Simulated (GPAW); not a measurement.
LaGaO3 in GPAW: convergence with k mesh

The system is LaGaO3.

```
CELL_PARAMETERS angstrom
3.91346 0.00000 0.00000
0.00000 3.91346 0.00000
0.00000 0.00000 3.91346
ATOMIC_POSITIONS crystal
La 0.50000 0.50000 0.50000
Ga 0.00000 0.00000 0.00000
O 0.50000 0.00000 0.00000
O 0.00000 0.00000 0.50000
O 0.00000 0.50000 0.00000
```

The cell comes from a database or a generator and needn't be the stable form of this composition.

- Program: GPAW 26.7.0
- Task: convergence study
- Functional: r2SCAN
- Potentials or basis: GPAW PAW data sets (gpaw-data 1.2.1)
- Cutoff: 800 eV
- Basis: pw
- k mesh: 2 × 2 × 2
- Occupations: fermi-dirac, width 0.05 eV
- Spin: no spin polarisation

These are the settings of the first run; the series varies k mesh, with any setting tied to it.

Hardware: 1 thread of Intel(R) Xeon(R) 6975P-C (Granite Rapids), with other jobs on the host.

**Question.** The values tried are 2 × 2 × 2, 3 × 3 × 3, 4 × 4 × 4, 5 × 5 × 5, 6 × 6 × 6, 8 × 8 × 8, 9 × 9 × 9, loosest first. From which on does the pressure stay within 0.1 GPa of the tightest run that finished?

**Answer.** From 3 × 3 × 3 on.

| k mesh | energy less the tightest run, at zero smearing (meV/atom) | pressure (GPa) | gap on the mesh (eV) | SCF cycles | CPU time (s) | peak memory (GiB) |
| --- | --- | --- | --- | --- | --- | --- |
| 2 × 2 × 2 | 43.60 | -1.42 | 3.749 | 11 | 28 | 1 |
| 3 × 3 × 3 | 2.67 | -2.20 | 3.950 | 11 | 29 | 1 |
| 4 × 4 × 4 | 0.23 | -2.22 | 3.829 | 11 | 57 | 1 |
| 5 × 5 × 5 | 0.02 | -2.22 | 3.944 | 11 | 56 | 1 |
| 6 × 6 × 6 | 0.01 | -2.22 | 3.829 | 11 | 85 | 1 |
| 8 × 8 × 8 | 0.00 | -2.22 | 3.829 | 11 | 120 | 1.1 |
| 9 × 9 × 9 | 0.00 | -2.22 | 3.874 | 11 | 120 | 1.1 |

Against the tightest run, the energy stays within 1 meV/atom from 4 × 4 × 4 on. Not settled before the last step: the gap on the mesh (to 0.01 eV). Meshes of other sizes hit other points, so gaps and Fermi surfaces needn't settle smoothly. The tightest run that finished is the yardstick and may itself not be fully converged.

Caveat, for the tightest run too: one-centre terms of the f shell are cut off; the PAW data sets were made with another functional, which shifts forces and pressure a little; spin-orbit coupling is left out, which moves the levels of the heavy elements; an odd mesh through Γ misses points on the zone boundary, where band edges often lie.
